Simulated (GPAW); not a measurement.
# BAs (F-43m) in GPAW: a series of runs

One crystal, BAs, is run at these levels: r4SCAN, optPBE-vdW, BLYP+D3(BJ), PBE, RPBE+D4; tasks: equation of state, band structure.

All numbers are computed with GPAW 26.7.0; they aren't measurements. Logs are shortened: lines on timing, memory, paths and dates and some standing lists are left out, and cuts for length are marked. The log counts tension as positive stress, the text compression.

**Experimental background.**

“Basic Physical Properties of Cubic Boron Arsenide”, 2019, arxiv:1911.11281 quotes, for a bulk crystal of BAs: bulk modulus 148 GPa.

The results are compared with them further down.

### Step 1. Starting point

The structure is cubic, space group F-43m (No. 216). The conventional cell has a = 4.777 Å, b = 4.777 Å, c = 4.777 Å, α = 90.00°, β = 90.00°, γ = 90.00°. As (site symmetry -43m) is surrounded by 4 B at 2.07 Å. B (site symmetry -43m) is surrounded by 4 As at 2.07 Å.

### Step 2. Equation of state, r4SCAN

run.py reads:

```python
from ase.eos import EquationOfState
from ase.io import Trajectory, read
from ase.units import GPa
from gpaw import GPAW, PW

atoms = read('BAs.xyz')

traj = Trajectory('eos.traj', 'w')
volumes, energies = [], []
for x in [0.94, 0.96, 0.98, 1.0, 1.02, 1.04, 1.06]:
    a = atoms.copy()
    a.set_cell(atoms.cell * x**(1 / 3), scale_atoms=True)
    calc = GPAW(mode=PW(800),
                xc='MGGA_X_R4SCAN+MGGA_C_R2SCAN',
                kpts={'size': (8, 8, 8), 'gamma': True},
                occupations={'name': 'fermi-dirac', 'width': 0.05},
                nbands=11,
                convergence={'density': 1e-05, 'energy': 1e-05},
                maxiter=150,
                txt=f'eos-{x:.2f}.txt')
    a.calc = calc
    energies.append(a.get_potential_energy(force_consistent=True))
    volumes.append(a.get_volume())
    p = -a.get_stress()[:3].mean() / GPa
    calc.write(f'eos-{x:.2f}.gpw')
    traj.write(a)
    print(f'{x:.2f} {volumes[-1]:10.4f} A^3 {energies[-1]:14.6f} eV {p:9.3f} GPa', flush=True)

v0, e0, B = EquationOfState(volumes, energies, eos='birchmurnaghan').fit()
print(f'V0 = {v0:.4f} A^3, E0 = {e0:.6f} eV, B0 = {B / GPa:.2f} GPa')
```

BAs.xyz reads:

```xyz
2
Lattice="0.0000000000 2.3885000000 2.3885000000 2.3885000000 0.0000000000 2.3885000000 2.3885000000 2.3885000000 0.0000000000" Properties=species:S:1:pos:R:3 pbc="T T T"
As     3.5827500000      3.5827500000      3.5827500000
B      0.0000000000      0.0000000000      0.0000000000
```

Potentials or basis: GPAW PAW data sets (gpaw-data 1.2.1), pw.

Launch:

```console
OMP_NUM_THREADS=1 python run.py
```

The program printed:

```text
__  _  _
 | _ |_)|_||  |
 |__||  | ||/\| - 26.7.0

Input parameters:
  mode=PW(ecut=800.0),
  convergence={'density': 1e-05, 'energy': 1e-05},
  kpts=MonkhorstPack(size=(8, 8, 8), gamma=True),
  maxiter=150,
  nbands=11,
  occupations=Occupations(name='fermi-dirac', width=0.05),
  xc=XC(name='MGGA_X_R4SCAN+MGGA_C_R2SCAN')

Diagonalizing LCAO Hamiltonian
Converting LCAO to pw mode

                  As

       B

Atoms  # Å, Bohr magnetons
|   | symbol |        x |        y |        z |    initial magnetic moments |
|---|--------|----------|----------|----------|-----------------------------|
| 0 |     As | 3.509612 | 3.509612 | 3.509612 | ( 0.0000,  0.0000,  0.0000) |
| 1 |      B | 0.000000 | 0.000000 | 0.000000 | ( 0.0000,  0.0000,  0.0000) |

Unit cell  # Å
| periodic |        x |        y |        z |  lengths |    angles |
|----------|----------|----------|----------|----------|-----------|
|      yes | 0.000000 | 2.339741 | 2.339741 | 3.308894 | 60.000000 |
|      yes | 2.339741 | 0.000000 | 2.339741 | 3.308894 | 60.000000 |
|      yes | 2.339741 | 2.339741 | 0.000000 | 3.308894 | 60.000000 |

Number of symmetries: 24
Symmetry operations  # r_c * U_cc + t_c -> r_c
|    | kind |            matrix            |
|----|------|------------------------------|
|  0 |  E   |  1, 0, 0,  0, 1, 0,  0, 0, 1 |
|  1 |  σ   |  1, 0, 0,  0, 0, 1,  0, 1, 0 |
|  2 |  σ   |  1, 0,-1,  0, 1,-1,  0, 0,-1 |
|  3 |  C3  |  1, 0,-1,  0, 0,-1,  0, 1,-1 |
|  4 |  C3  |  1,-1, 0,  0,-1, 1,  0,-1, 0 |
|  5 |  σ   |  1,-1, 0,  0,-1, 0,  0,-1, 1 |
|  6 |  σ   |  0, 1, 0,  1, 0, 0,  0, 0, 1 |
|  7 |  C3  |  0, 1, 0,  0, 0, 1,  1, 0, 0 |
|  8 |  C2  |  0, 1,-1,  1, 0,-1,  0, 0,-1 |
|  9 |  S4  |  0, 1,-1,  0, 0,-1,  1, 0,-1 |
| 10 |  C3  |  0, 0, 1,  1, 0, 0,  0, 1, 0 |
| 11 |  σ   |  0, 0, 1,  0, 1, 0,  1, 0, 0 |
| 12 |  S4  |  0, 0,-1,  1, 0,-1,  0, 1,-1 |
| 13 |  C3  |  0, 0,-1,  0, 1,-1,  1, 0,-1 |
| 14 |  S4  |  0,-1, 1,  1,-1, 0,  0,-1, 0 |
| 15 |  C2  |  0,-1, 1,  0,-1, 0,  1,-1, 0 |
| 16 |  C3  |  0,-1, 0,  1,-1, 0,  0,-1, 1 |
| 17 |  S4  |  0,-1, 0,  0,-1, 1,  1,-1, 0 |
| 18 |  S4  | -1, 1, 0, -1, 0, 1, -1, 0, 0 |
| 19 |  C3  | -1, 1, 0, -1, 0, 0, -1, 0, 1 |
| 20 |  C3  | -1, 0, 1, -1, 1, 0, -1, 0, 0 |
| 21 |  S4  | -1, 0, 1, -1, 0, 0, -1, 1, 0 |
| 22 |  σ   | -1, 0, 0, -1, 1, 0, -1, 0, 1 |
| 23 |  C2  | -1, 0, 0, -1, 0, 1, -1, 1, 0 |

BZ-sampling:
  Number of BZ points: 512
  Number of IBZ points: 29

  Monkhorst-Pack size: [8, 8, 8]
  Monkhorst-Pack shift: [0.0625, 0.0625, 0.0625]

K-points  # in reciprocal-cell coordinates
|     |                                coordinates |     weight |
|-----|--------------------------------------------|------------|
|   0 | (  0.00000000,   0.00000000,   0.00000000) | 0.00195312 |
|   1 | (  0.12500000,   0.12500000,   0.00000000) | 0.01171875 |
|   2 | (  0.12500000,   0.12500000,   0.12500000) | 0.01562500 |
|   3 | (  0.25000000,   0.12500000,   0.12500000) | 0.02343750 |
|   4 | (  0.25000000,   0.25000000,   0.00000000) | 0.01171875 |
|   5 | (  0.25000000,   0.25000000,   0.12500000) | 0.04687500 |
|   6 | (  0.25000000,   0.25000000,   0.25000000) | 0.01562500 |
|   7 | (  0.37500000,   0.25000000,  -0.37500000) | 0.04687500 |
|   8 | (  0.37500000,   0.25000000,   0.12500000) | 0.04687500 |
|   9 | (  0.37500000,   0.25000000,   0.25000000) | 0.04687500 |
| ... |                                            |            |
|  28 | (  0.50000000,   0.50000000,   0.50000000) | 0.00781250 |

Plane wave coefficients: 1363
Cutoff: 800.0 eV

Spin-components: 1 (collinear spins)
Bands:           11
Projectors:      10
Spin-degeneracy: 2
Datatype:        complex128

Density:
  Valence electrons: 8.0
  Components: 1
  Grid points: [24 24 24]
  Charge: 0.0  # |e|

Potential:
  Grid points: [24 24 24]

species:
  As:
    name:    Arsenic
    Z:       33.0
    valence: 5
    core:    28
    charge:  0.0  # [|e|]
    compensation charges:
      type: gauss
      rc: 0.33  # [Å]
      lmax: 2
    cutoffs:
      filter: 1.87  # [Å]
      core: 2.96  # [Å]
    projectors
    | kind |    occ | energy [eV] | rcut [Å] |
    |------|--------|-------------|----------|
    |   4s |  2.000 |     -14.487 |    1.058 |
    |   4p |  3.000 |      -5.196 |    1.058 |
    |    s |        |      12.725 |    1.058 |
    |    p |        |      22.016 |    1.058 |
    |    d |        |       0.000 |    1.058 |

    Using partial waves for As as LCAO basis

  B:
    name:    Boron
    Z:       5.0
    valence: 3
    core:    2
    charge:  0.0  # [|e|]
    compensation charges:
      type: gauss
      rc: 0.20  # [Å]
      lmax: 2
    cutoffs:
      filter: 1.14  # [Å]
      core: 1.38  # [Å]
    projectors
    | kind |    occ | energy [eV] | rcut [Å] |
    |------|--------|-------------|----------|
    |   2s |  2.000 |      -9.443 |    0.635 |
    |   2p |  1.000 |      -3.606 |    0.635 |
    |    s |        |      17.768 |    0.635 |
    |    p |        |      23.605 |    0.635 |
    |    d |        |       0.000 |    0.635 |

    Using partial waves for B as LCAO basis

Reference energy: -62172.463167  # eV

eigensolver:
  PPCG
  Converge bands: occupied
  niter=2

density mixing:
  MSR1-Mixer
  Pratt-step length: 0.05
  Maximum mixing coefficient: 0.75
  Old densities: 10
  SVD Regularization: 0.005
  Good broyden scale: 1.0
  Trust region scale: 1.0
  Backstep threshold: 4.0
  History deletion threshold: 6.0
  Fourier metric: weight=20.0, sigma=0.015

occupation numbers:
  Fermi-Dirac:
    width: 0.0500  # eV

poisson solver:
  ecut: 6400.0  # eV

xc functional:
  name: MGGA_X_R4SCAN+MGGA_C_R2SCAN with 2 nearest neighbor stencil

convergence criteria:
[... 6 lines left out ...]
|iter     | |      energy | eigst |  dens |
|---------|-|-------------|-------|-------|
|iter:   1| |  -24.912526 | -0.21 |       |
|iter:   2| |  -23.946259 | -1.43 | -0.75 |
|iter:   3| |  -23.763363 | -1.11 | -0.77 |
|iter:   4| |  -23.571044 | -1.76 | -1.00 |
|iter:   5| |  -23.571079 | -2.42 | -1.58 |
|iter:   6| |  -23.571929 | -3.22 | -2.28 |
|iter:   7| |  -23.570768 | -3.45 | -2.32 |
|iter:   8| |  -23.570194 | -3.99 | -2.67 |
|iter:   9| |  -23.570094 | -4.56 | -3.21 |
|iter:  10| |  -23.570057 | -5.12 | -3.58 |
|iter:  11| |  -23.570049c| -5.70 | -4.06 |
|iter:  12| |  -23.570047c| -6.28 | -4.35 |
|iter:  13| |  -23.570046c| -6.84 | -4.59 |
|iter:  14| |  -23.570046c| -7.46c| -5.02c|

Converged in 14 steps
Energy contributions relative to reference atoms: (reference = -62172.463167)

Energy contributions:
  Kinetic:          28.313957
  Coulomb:         -24.361680
  Zero:             -0.067497
  External:          0.000000
  Xc:              -27.454827
  Entropy:          -0.000000
  Spinorbit:         0.000000
  ----------------------------
  Free energy:     -23.570046
  Extrapolated:    -23.570046

dipole moment: (-3.073768, -3.073768, -3.073768)  # |e|*Ang

Fermi level: 9.273
Eigenvalues  # (at kpt = [0.000, 0.000, 0.000])
| band index |      eig [eV] | occ [0-2] |
|------------|---------------|-----------|
|          0 |        -8.098 |     2.000 |
|          1 |         8.653 |     2.000 |
|          2 |         8.653 |     2.000 |
|          3 |         8.653 |     2.000 |
|          4 |        12.115 |     0.000 |
|          5 |        12.115 |     0.000 |
|          6 |        12.115 |     0.000 |
|          7 |        14.519 |     0.000 |
|          8 |        19.462 |     0.000 |
|          9 |        22.576 |     0.000 |
|         10 |        22.576 |     0.000 |

Gap: 1.275 eV
Transition (v -> c):
  (s=0, k=0, n=3, [0.00, 0.00, 0.00]) -> (s=0, k=12, n=4, [0.38, 0.38, 0.00])
Direct/indirect transitions are different
Direct gap: 3.462 eV
Transition at: (s=0, k=0, n=3, [0.00, 0.00, 0.00])

Stress tensor  # eV/Ang^3
|         x |         y |         z |
|-----------|-----------|-----------|
| -0.069342 | -0.000000 | -0.000000 |
| -0.000000 | -0.069342 |  0.000000 |
| -0.000000 |  0.000000 | -0.069342 |

# Writing to eos-0.94.gpw (mode='')
```

Wall time 5.8 min (1 thread of Arm Neoverse V1, shared host); peak memory 0.53 GiB.

Results:

| Property | Result |
| --- | --- |
| Equilibrium volume | 13.71 Å³/atom (rough: see the caveat) |
| Bulk modulus | 143 GPa (rough) |

Energy against volume, from the lowest point:
```csv
volume (Å³/atom),energy (meV/atom)
12.809,29.91
13.081,13.91
13.354,4.16
13.626,0.00
13.899,0.97
14.171,6.36
14.444,15.64
```

Caveat: the PAW data sets were made with another functional, which shifts forces and pressure a little.

### Step 3. Band structure, optPBE-vdW, spin-orbit coupling, no magnetisation

run.py reads:

```python
import numpy as np
from ase import Atoms
from ase.dft.bandgap import bandgap
from ase.io import write
from gpaw import GPAW, PW
from gpaw.spinorbit import soc_eigenstates

atoms = Atoms(['As', 'B'],
              cell=[[0.0, 2.3885, 2.3885],
                    [2.3885, 0.0, 2.3885],
                    [2.3885, 2.3885, 0.0]],
              scaled_positions=[[0.75, 0.75, 0.75],
                                [0.0, 0.0, 0.0]],
              pbc=True)

calc = GPAW(mode=PW(800),
            xc={'name': 'optPBE-vdW', 'backend': 'libvdwxc'},
            kpts={'size': (8, 8, 8), 'gamma': True},
            occupations={'name': 'fermi-dirac', 'width': 0.05},
            nbands=11,
            convergence={'density': 1e-05, 'energy': 1e-05},
            maxiter=150,
            txt='gpaw.txt')
atoms.calc = calc
energy = atoms.get_potential_energy()
forces = atoms.get_forces()
calc.write('gs.gpw')
write('result.traj', atoms)
print(f'Energy: {energy:.6f} eV')
print('Forces (eV/A):')
print(forces.round(4))
print('Fermi level:', round(calc.get_fermi_level(), 4), 'eV')
print(f'Gap: {bandgap(calc)[0]:.4f} eV, direct: {bandgap(calc, direct=True)[0]:.4f} eV')

path = atoms.cell.bandpath('GXWKGLUWLK,UX', npoints=100, eps=1e-4)
bs_calc = calc.fixed_density(kpts=path, symmetry='off', nbands=19,
                             convergence={'bands': 'CBM+6.0', 'eigenstates': 1e-6}, txt='bands.txt')
bs = bs_calc.band_structure()
bs.write('bs.json')
print(f'Gap on the path: {bandgap(bs_calc)[0]:.4f} eV')

soc = soc_eigenstates(bs_calc, theta=0, phi=0)
np.savetxt('soc_bands.dat', soc.eigenvalues(), fmt='%.4f')
mesh = soc_eigenstates('gs.gpw', theta=0, phi=0)
np.savetxt('soc_mesh.dat', mesh.eigenvalues(), fmt='%.4f')
print('Fermi level with spin-orbit coupling:', round(mesh.fermi_level, 4), 'eV')
```

Potentials or basis: GPAW PAW data sets (gpaw-data 1.2.1), pw.

Launch:

```console
OMP_NUM_THREADS=1 python run.py
```

It took 34 s on 1 thread of Arm Neoverse V1, shared host; peak memory 0.3 GiB.

Results (log left out):

```
Free energy             : -29.8880 eV
Band gap on the k mesh  : 1.23 eV, indirect (least direct gap 3.11 eV)
Band gap along the path : 1.22 eV, indirect (least direct gap 3.11 eV)
```

Levels at the corners of the path, in eV from the valence-band top:
```
point  band 5  band 6  band 7  band 8  band 9  band 10  band 11  band 12
    Γ    0.00    0.00    0.00    0.00    3.11     3.11     3.34     3.34
    X   -4.18   -4.18   -4.04   -4.04    1.47     1.47     1.51     1.51
    W   -5.57   -5.42   -5.20   -5.18    5.28     5.29     5.95     5.95
    K   -6.00   -5.90   -3.52   -3.52    2.08     2.09     5.56     5.59
    Γ    0.00    0.00    0.00    0.00    3.11     3.11     3.34     3.34
    L   -1.95   -1.95   -1.80   -1.80    2.70     2.70     4.74     4.74
    U   -6.00   -5.90   -3.52   -3.52    2.08     2.09     5.56     5.59
    W   -5.57   -5.42   -5.20   -5.18    5.28     5.29     5.95     5.95
    L   -1.95   -1.95   -1.80   -1.80    2.70     2.70     4.74     4.74
    K   -6.00   -5.90   -3.52   -3.52    2.08     2.09     5.56     5.59
    U   -6.00   -5.90   -3.52   -3.52    2.08     2.09     5.56     5.59
    X   -4.18   -4.18   -4.04   -4.04    1.47     1.47     1.51     1.51
```

Caveat: spin-orbit coupling was added after a scalar SCF, so levels and gaps hold it while energy, forces, pressure and moments don't; this program's spin-orbit splittings come out too wide for heavy elements; the PAW data sets were made with another functional, which shifts forces and pressure a little.

[end of part 1 of 2]
